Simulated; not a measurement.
Input and command of a calculation (plane waves; scalar-relativistic PAW potentials unless the input names others):

```yaml
crystal:
  lattice:
    - [5.7102790052, 0.0, 0.0]
    - [-2.8551395026, 4.9452466812, 0.0]
    - [0.0, 0.0, 25.9936349258]
  atoms:
    - { symbol: Ti, position: [0.3333333333, 0.1666666667, 0.3270031307] }
    - { symbol: Ti, position: [0.3333333333, 0.6666666667, 0.3270031307] }
    - { symbol: Ti, position: [0.8333333333, 0.1666666667, 0.3270031307] }
    - { symbol: Ti, position: [0.8333333333, 0.6666666667, 0.3270031307] }
    - { symbol: Ti, position: [0.6666666667, 0.3333333333, 0.4166870726] }
    - { symbol: Ti, position: [0.6666666667, 0.8333333333, 0.4166870726] }
    - { symbol: Ti, position: [0.1666666667, 0.3333333333, 0.4166870726] }
    - { symbol: Ti, position: [0.1666666667, 0.8333333333, 0.4166870726] }
    - { symbol: Ti, position: [0.0, 0.5, 0.5079464454] }
    - { symbol: Ti, position: [0.0, 0.0, 0.5079464454] }
    - { symbol: Ti, position: [0.5, 0.5, 0.5079464454] }
    - { symbol: Ti, position: [0.5, 0.0, 0.5079464454] }
    - { symbol: Ti, position: [0.3333333333, 0.6666666667, 0.5933939014] }
    - { symbol: Ti, position: [0.3333333333, 0.1666666667, 0.5933939014] }
    - { symbol: Ti, position: [0.8333333333, 0.6666666667, 0.5933939014] }
    - { symbol: Ti, position: [0.8333333333, 0.1666666667, 0.5933939014] }
    - { symbol: H, position: [0.0, 0.0, 0.6310954388] }
basis:
  ecutwfc: 420
kpoints:
  mp_grid: { grid: [6, 6, 1] }
hamiltonian:
  xc: pbe
  dispersion: d3bj
scf:
  occupations: { method: gaussian, width: 0.1 }
  convergence: { dr2_threshold: 1.0e-20 }
  max_iter: 60
output:
  forces: true
  eigenvalues: true
relax:
  adjacent_minimum: "off"
  f_tol: 0.03
  max_steps: 70
  constraints: [{ sites: [0, 1, 2, 3, 4, 5, 6, 7] }]
efield:
  axis: 3
  dipole_correction: true
  ramp_width: 0.04
```

```bash
dft run input.yaml --threads 2 --pin off --max-ram 5120MiB --backend cpu --events-out ev --progress --plain --runs-dir out
```

Abridged log:
```
Basis set: ecut = 420 eV, 14499 PW (Γ), exchange–correlation on 80×80×360 points (8 copies of the dense FFT grid, shifted against one another)
Bands: 116, of which v1, the nominal top of the filled ones, is band 97 counted from 1 (96 counted from 0)
Symmetry: 6 space group operations
k-points: 7 of 36 (time reversal used)
SCF iter   1: F=—  HF=-40011.632460 eV  |F-HF|=—  |Δ(HF+E_count)|=         —  Δρ=9.97e-3  dr2=6.49e0  ethr=1.77e-3  p=0.016 e·Å  D=4.03e-3 V/Å  ΔV_dip=-0.10 eV  dr2_dipole=7.25e-2  V_vac-E_F(+/−)=4.18/4.28 eV  ⟨swp⟩=10.0  Hψ=3850  notcnv=0
efield: sawtooth ramp at fractional position 0.9590 (placed from the atoms, in the widest stretch of the axis that holds none; the zero of the levels goes with the place), width 0.0400; the density the first Hamiltonian is built on has a dipole p = 0.016 e·Å; the dipole correction subtracts the counter field D = 4.03e-3 V/Å, which shifts the + side's vacuum level by -0.10 eV against the − side's; the planar-averaged density in the ramp window peaks in size at 2.3e-5 e/Å³
SCF iter   2: F=—  HF=-40011.482060 eV  |F-HF|=—  |Δ(HF+E_count)|=   1.50e-1  Δρ=2.74e-3  dr2=5.24e-2  ethr=1.77e-3  p=0.022 e·Å  D=5.36e-3 V/Å  ΔV_dip=-0.14 eV  dr2_dipole=3.09e-4  V_vac-E_F(+/−)=4.37/4.51 eV  ⟨swp⟩=1.6  Hψ=956  notcnv=0  defer=12
SCF iter   3: F=—  HF=-40011.489442 eV  |F-HF|=—  |Δ(HF+E_count)|=   7.38e-3  Δρ=9.83e-4  dr2=8.50e-3  ethr=2.72e-5  p=0.022 e·Å  D=5.52e-3 V/Å  ΔV_dip=-0.14 eV  dr2_dipole=3.80e-4  V_vac-E_F(+/−)=4.41/4.55 eV  ⟨swp⟩=3.1  Hψ=1574  notcnv=0  defer=25
SCF iter   4: F=—  HF=-40011.488224 eV  |F-HF|=—  |Δ(HF+E_count)|=   1.22e-3  Δρ=3.08e-4  dr2=1.05e-3  ethr=4.40e-6  p=0.024 e·Å  D=5.91e-3 V/Å  ΔV_dip=-0.15 eV  dr2_dipole=1.33e-6  V_vac-E_F(+/−)=4.42/4.58 eV  ⟨swp⟩=2.9  Hψ=1584  notcnv=0  defer=25
SCF iter   5: F=—  HF=-40011.488550 eV  |F-HF|=—  |Δ(HF+E_count)|=   3.27e-4  Δρ=1.46e-4  dr2=3.44e-4  ethr=5.44e-7  p=0.025 e·Å  D=6.11e-3 V/Å  ΔV_dip=-0.16 eV  dr2_dipole=6.04e-7  V_vac-E_F(+/−)=4.43/4.59 eV  ⟨swp⟩=2.0  Hψ=1197  notcnv=0  defer=25
SCF iter   6: F=—  HF=-40011.488553 eV  |F-HF|=—  |Δ(HF+E_count)|=   2.64e-6  Δρ=5.23e-5  dr2=3.59e-5  ethr=1.78e-7  p=0.025 e·Å  D=6.17e-3 V/Å  ΔV_dip=-0.16 eV  dr2_dipole=7.28e-7  V_vac-E_F(+/−)=4.44/4.60 eV  ⟨swp⟩=2.0  Hψ=1100  notcnv=0  defer=25
SCF iter   7: F=—  HF=-40011.488583 eV  |F-HF|=—  |Δ(HF+E_count)|=   3.03e-5  Δρ=1.72e-5  dr2=5.10e-6  ethr=1.86e-8  p=0.025 e·Å  D=6.22e-3 V/Å  ΔV_dip=-0.16 eV  dr2_dipole=2.48e-7  V_vac-E_F(+/−)=4.44/4.61 eV  ⟨swp⟩=2.9  Hψ=1402  notcnv=0  defer=25
SCF iter   8: F=—  HF=-40011.488702 eV  |F-HF|=—  |Δ(HF+E_count)|=   1.19e-4  Δρ=6.45e-6  dr2=4.18e-7  ethr=2.64e-9  p=0.025 e·Å  D=6.23e-3 V/Å  ΔV_dip=-0.16 eV  dr2_dipole=4.07e-10  V_vac-E_F(+/−)=4.45/4.61 eV  ⟨swp⟩=2.4  Hψ=1191  notcnv=0  defer=16
   ...
SCF iter  17: F=—  HF=-40011.538393 eV  |F-HF|=—  |Δ(HF+E_count)|=    0.00e0  Δρ=2.41e-10  dr2=8.50e-16  ethr=1.33e-18 (applied; sched 1.00e-12) p=0.030 e·Å  D=7.36e-3 V/Å  ΔV_dip=-0.19 eV  dr2_dipole=8.38e-17  V_vac-E_F(+/−)=4.40/4.60 eV  ⟨swp⟩=2.9  Hψ=1512  notcnv=0  defer=31
SCF iter  18: F=—  HF=-40011.538393 eV  |F-HF|=—  |Δ(HF+E_count)|=  2.18e-11  Δρ=6.79e-11  dr2=5.43e-17  ethr=9.19e-19 (applied; sched 1.00e-12) p=0.030 e·Å  D=7.36e-3 V/Å  ΔV_dip=-0.19 eV  dr2_dipole=1.48e-17  V_vac-E_F(+/−)=4.40/4.60 eV  ⟨swp⟩=2.4  Hψ=1176  notcnv=0  defer=31
SCF iter  19: F=—  HF=-40011.538393 eV  |F-HF|=—  |Δ(HF+E_count)|=  3.64e-11  Δρ=3.48e-11  dr2=1.90e-17  ethr=9.19e-19 (applied; sched 1.00e-12) p=0.030 e·Å  D=7.36e-3 V/Å  ΔV_dip=-0.19 eV  dr2_dipole=1.31e-18  V_vac-E_F(+/−)=4.40/4.60 eV  ⟨swp⟩=1.6  Hψ=812  notcnv=0  defer=31
SCF iter  20: F=—  HF=-40011.538393 eV  |F-HF|=—  |Δ(HF+E_count)|=  4.37e-11  Δρ=1.57e-11  dr2=1.76e-18  ethr=9.19e-19 (applied; sched 1.00e-12) p=0.030 e·Å  D=7.36e-3 V/Å  ΔV_dip=-0.19 eV  dr2_dipole=1.33e-19  V_vac-E_F(+/−)=4.40/4.60 eV  ⟨swp⟩=1.0  Hψ=781  notcnv=0  defer=31
SCF iter  21: F=—  HF=-40011.538393 eV  |F-HF|=—  |Δ(HF+E_count)|=  3.64e-11  Δρ=5.88e-12  dr2=1.78e-19  ethr=9.19e-19 (applied; sched 1.00e-12) p=0.030 e·Å  D=7.36e-3 V/Å  ΔV_dip=-0.19 eV  dr2_dipole=5.64e-24  V_vac-E_F(+/−)=4.40/4.60 eV  ⟨swp⟩=1.1  Hψ=782  notcnv=0  defer=31
SCF iter  22: F=—  HF=-40011.538393 eV  |F-HF|=—  |Δ(HF+E_count)|=  8.00e-11  Δρ=2.38e-12  dr2=4.40e-20  ethr=9.19e-19 (applied; sched 1.00e-12) p=0.030 e·Å  D=7.36e-3 V/Å  ΔV_dip=-0.19 eV  dr2_dipole=3.82e-21  V_vac-E_F(+/−)=4.40/4.60 eV  ⟨swp⟩=1.1  Hψ=782  notcnv=0  defer=31
SCF iter  23: F=—  HF=-40011.538393 eV  |F-HF|=—  |Δ(HF+E_count)|=  1.46e-11  Δρ=8.30e-13  dr2=1.44e-20  ethr=9.19e-19 (applied; sched 1.00e-12) p=0.030 e·Å  D=7.36e-3 V/Å  ΔV_dip=-0.19 eV  dr2_dipole=2.03e-21  V_vac-E_F(+/−)=4.40/4.60 eV  ⟨swp⟩=1.6  Hψ=789  notcnv=0  defer=31
SCF iter  24: F=-40011.538393 eV  HF=-40011.538393 eV  |F-HF|=2.91e-11  |Δ(HF+E_count)|=  2.91e-11  Δρ=3.40e-13  dr2=2.46e-21  ethr=1.00e-12  p=0.030 e·Å  D=7.36e-3 V/Å  ΔV_dip=-0.19 eV  dr2_dipole=1.65e-22  V_vac-E_F(+/−)=4.40/4.60 eV  ⟨swp⟩=8.3  Hψ=1317  notcnv=0
SCF 3 converged in 24 iterations: F = -40011.538393 eV  dr2 = 2.46e-21
relax step   3: F+E_penalty+E_count = -40011.53839324 eV  Δ(F+E_penalty+E_count) = -2.679e-3 eV  max|allowed force component| = 2.767e-2 eV/Å  Δτ_max = 0.0179 Å  (24 SCF iters, accepted)
SCF converged after 24 iterations
Free energy (F): -40011.538393 eV
Harris-Foulkes:  -40011.538393 eV  (|F-HF|=2.91e-11)
Internal energy: -40011.360255 eV  (E = F + TS)
E sigma→0 (E₀):  -40011.449324 eV
Entropy (-TS):   -0.178138 eV (-10.479 meV/atom)
Fermi energy:    2.367792 eV
Dipole field:    D = 0.007357 V/Å  (p = 0.029842 e·Å, saw-weighted, corrected)
Work function:   Φ+ = 4.4041 eV   Φ− = 4.5953 eV
Levels:          The Fermi level and band energies are counted from a zero that moves with the ramp; work functions are not
  E_disp       = -7.677539  (pairwise vdW)
--- Forces (eV/Å), atoms counted from 1 ---
  atom   1  Ti     0.02756206     0.01591297     0.37703282
  atom   2  Ti     0.00000000     0.00000000     0.40524240
  atom   3  Ti    -0.02756206     0.01591297     0.37703282
  atom   4  Ti     0.00000000    -0.03182593     0.37703282
  atom   5  Ti     0.00000000     0.00000000    -0.37841576
  atom   6  Ti    -0.01076588    -0.00621568    -0.39004678
  atom   7  Ti     0.00000000     0.01243137    -0.39004678
  atom   8  Ti     0.01076588    -0.00621568    -0.39004678
  atom   9  Ti    -0.00522190    -0.00301486    -0.00441927
  atom  10  Ti     0.00000000     0.00000000     0.01727978
  atom  11  Ti     0.00522190    -0.00301486    -0.00441927
  atom  12  Ti     0.00000000     0.00602973    -0.00441927
  atom  13  Ti     0.00000000     0.00000000    -0.02767366
  atom  14  Ti     0.00279618     0.00161437     0.01637511
  atom  15  Ti     0.00000000    -0.00322875     0.01637511
  atom  16  Ti    -0.00279618     0.00161437     0.01637511
  atom  17  H      0.00000000     0.00000000    -0.01325982
--- Relaxed structure (3 steps of the walk, 3 accepted, 0 SCFs on fresh bases) ---
  F+E_penalty+E_count = -40011.53839324 eV   max|allowed force component| = 2.767e-2 eV/Å
  atoms:
    - { symbol: Ti, position: [0.33333333, 0.16666666, 0.3270031307] }
    - { symbol: Ti, position: [0.33333333, 0.66666666, 0.3270031307] }
    - { symbol: Ti, position: [0.83333333, 0.16666666, 0.3270031307] }
    - { symbol: Ti, position: [0.83333333, 0.66666666, 0.3270031307] }
    - { symbol: Ti, position: [0.66666666, 0.33333333, 0.41668707] }
    - { symbol: Ti, position: [0.66666666, 0.83333333, 0.41668707] }
    - { symbol: Ti, position: [0.16666666, 0.33333333, 0.41668707] }
    - { symbol: Ti, position: [0.16666666, 0.83333333, 0.41668707] }
    - { symbol: Ti, position: [-0.00345959, 0.49827020, 0.50833441] }
    - { symbol: Ti, position: [0.0, 0.0, 0.50750083] }
    - { symbol: Ti, position: [0.50172979, 0.49827020, 0.50833441] }
    - { symbol: Ti, position: [0.50172979, 0.00345959, 0.50833441] }
    - { symbol: Ti, position: [0.33333333, 0.66666666, 0.59198240] }
    - { symbol: Ti, position: [0.32454414, 0.16227207, 0.59506709] }
    - { symbol: Ti, position: [0.83772792, 0.67545585, 0.59506709] }
    - { symbol: Ti, position: [0.83772792, 0.16227207, 0.59506709] }
    - { symbol: H, position: [0.0, 0.0, 0.63807153] }
```

One setting here is needlessly strict: a threshold far tighter than needed (scf.convergence.dr2_threshold: not typed → 1e-20). It leaves the result as it was and can only cost iterations: the run converged in 75 SCF iterations over all its steps (reference: 22) with an energy at zero smearing within 0.01 meV/atom of the reference's, largest force 0.405 eV/Å, no gap on the mesh. A reference run from the same start on usual settings converged, and the end of its own relaxation has largest force 0.405 eV/Å (on an atom or along a direction that it held fixed), no gap on the mesh.

The run took 100 s on 2 threads of Intel(R) Xeon(R) 6975P-C (Granite Rapids) (shared host), peak memory 1.5 GiB.